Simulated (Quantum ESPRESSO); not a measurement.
Runs of Quantum ESPRESSO 7.5 on VSe2. The structure is trigonal, space group P-3m1 (No. 164). The conventional cell has a = 3.355 Å, b = 3.355 Å, c = 6.134 Å, α = 90.00°, β = 90.00°, γ = 120.00°. Se (site symmetry 3m) has 3 V at 2.47 Å as nearest neighbours. V (site symmetry -3m) is surrounded by 6 Se at 2.47 Å. 

```tsv
task	level	potentials or basis	cell	k mesh	cutoff (eV)	smearing	form of the LDA correlation	mesh quality	gap on the mesh (eV)	pressure (GPa)	moment (μB)	largest force (eV/Å)
band structure	PBEsol	PseudoDojo 0.4.1 SR PBEsol standard	as given	9 × 9 × 5	1170	fermi-dirac 0.05 eV	-	not flagged	none	-1.4	(a)	0.14
band structure	PBEsol	GBRV 1.5 PBEsol	as given	9 × 9 × 5	612	fermi-dirac 0.05 eV	-	not flagged	none	-1.7	0.61	0.14
band structure	LDA	GBRV 1.5 LDA	as given	9 × 9 × 5	612	fermi-dirac 0.05 eV	PZ81	not flagged	none	-5.0	0.00	0.07
single point	PBEsol	GBRV 1.5 PBEsol	as given	9 × 9 × 5	612	fermi-dirac 0.05 eV	-	not flagged	none	-1.7	0.61	0.14
phonons	LDA	JTH 2.0 LDA	relaxed	6 × 6 × 4	490	cold 0.272 eV	PW92	coarse	none	0.0	0.00	-
```

Alike in all rows: spin collinear, ferromagnetic start.

Task: Fill in the values left out.

Result: (a) 0.69.

Caveats: some runs use coarse meshes; this functional lacks dispersion, which binds the layers, so the pressure and a relaxed spacing across them are unreliable (some runs); some levels on the path didn't converge (some runs); the mesh is thin for the phonons of a metal (some runs); the cutoff is low for these files, which shifts pressure and relaxed volume (some runs); the layers were relaxed without a dispersion term, so their spacing and the soft interlayer modes are unreliable (some runs).

A k mesh can miss the band edges, and the runs leave out spin-orbit coupling on Se.

A gap of «none» marks a metal or a gap under the smearing width.

Not every run made on this cell is shown here.

Wall-clock times: PBEsol single point (3 atoms), 78 s on 2 MPI ranks; LDA band structure (3 atoms), 3.3 min on 2 MPI ranks; PBEsol band structure (2 runs, 3 atoms), 3.2 to 11 min each on 1 to 2 threads or MPI ranks; LDA phonon run, 15 min on one thread. They ran on Arm Neoverse V1 or Arm Neoverse V2. Each time covers all that its run computed. The hosts were shared with other jobs, which can slow a run.
